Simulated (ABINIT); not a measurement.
# ZrTiN2 in ABINIT: convergence with cutoff

The system is ZrTiN2.

```
CELL_PARAMETERS angstrom
1.57391 0.90870 5.11815
-1.57391 0.90870 5.11815
0.00000 -1.81740 5.11815
ATOMIC_POSITIONS crystal
Zr 0.50000 0.50000 0.50000
Ti 0.00000 0.00000 0.00000
N 0.25633 0.25633 0.25633
N 0.74367 0.74367 0.74367
```

The cell comes from a database or a generator and needn't be the stable form of this composition.

- Program: ABINIT 10.8.3 (patched build)
- Task: single point
- Functional: PBE
- Potentials or basis: PseudoDojo NC SR PBE v0.5 standard
- Cutoff: 463 eV
- k mesh: 6 × 6 × 6
- Occupations: gaussian, width 0.1 eV
- Spin: no spin polarisation

These are the settings of the first run; the series varies cutoff, with any setting tied to it.

Hardware: 1 thread of Arm Neoverse V2, with other jobs on the host.

| cutoff | energy less the tightest run, at zero smearing (meV/atom) | pressure (GPa) | largest force (eV/Å) | SCF cycles | CPU time (s) | peak memory (GiB) |
| --- | --- | --- | --- | --- | --- | --- |
| 17 Ha | 2950.49 | -123.36 | 0.248 | 17 | 55 | 0.08 |
| 21 Ha | 1025.17 | -61.34 | 0.074 | 17 | 85 | 0.09 |
| 25 Ha | 317.35 | -27.66 | 0.054 | 22 | 130 | 0.1 |
| 29.5 Ha | 65.83 | -10.13 | 0.251 | 19 | 170 | 0.12 |
| 35.5 Ha | 4.53 | -3.60 | 0.237 | 24 | 280 | 0.15 |
| 42 Ha | 0.46 | -2.83 | 0.240 | 29 | 360 | 0.16 |
| 48.5 Ha | 0.31 | -2.83 | 0.239 | 33 | 670 | 0.22 |
| 56.5 Ha | 0.12 | -2.82 | 0.239 | 24 | 540 | 0.23 |
| 67 Ha | 0.00 | -2.82 | 0.239 | 23 | 660 | 0.3 |

Against the tightest run, the energy stays within 1 meV/atom from 42 Ha on; the pressure stays within 0.1 GPa from 42 Ha on; the largest force stays within 0.005 eV/Å from 35.5 Ha on. The tightest run that finished is the yardstick and may itself not be fully converged.

Caveat, for the tightest run too: the k mesh is coarse (spacing up to 0.39 Å⁻¹), so the values aren't converged.
